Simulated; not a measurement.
# TiNi: the effect of functional

The system is TiNi.

```
Ni Ti
1.0
     2.92707    0.00000    0.00000
     0.00000    2.92707    0.00000
     0.00000    0.00000    2.92707
Ni Ti
1 1
Direct
  0.00000 0.00000 0.00000
  0.50000 0.50000 0.50000
```

The cell comes from a database or a generator and needn't be the stable form of this composition.

The cell isn't the ideal one: volume scaled by 0.94.

Alike in all runs:

* Program: an electronic-structure code
* Task: single point
* Potentials or basis: built-in PAW
* k mesh: 9 × 9 × 9
* Occupations: fermi-dirac, width 0.05 eV
* Spin: collinear spin, ferromagnetic start
* Starting moments: [1.0, 1.0] μB

Task: One run gave: pressure 12.4 GPa; moment 0.36 μB. Which functional did it use?
A. LDA
B. r2SCAN
C. PBEsol

Result: B.

```tsv
functional	cutoff	pressure (GPa)	moment (μB)
LDA	420 eV (not typed: the program's choice for these potentials)	2.1	0.00
PBEsol	420 eV (not typed: the program's choice for these potentials)	8.4	0.00
r2SCAN	500 eV (not typed: the program's choice for these potentials)	12.4	0.36
```

Caveats: the PAW data sets come from PBE, with cores solved anew for the run's functional, which leaves a small shift of forces and pressure; the starting moments weren't kept (some runs); the magnetic or orbital state may not be the lowest (some runs).

Wall times with 2 atoms in the input: LDA single point, 2.1 s; PBEsol single point, 2.7 s; r2SCAN single point, 9.8 s. They ran on 2 threads of Arm Neoverse V1. Launch command: `dft run input.yaml --threads 2 --pin off --max-ram 5632MiB --backend cpu --events-out ev --progress --plain --runs-dir out`. The times give a sense of scale, and aren't a controlled comparison. The hosts were shared, and the program was a development build.
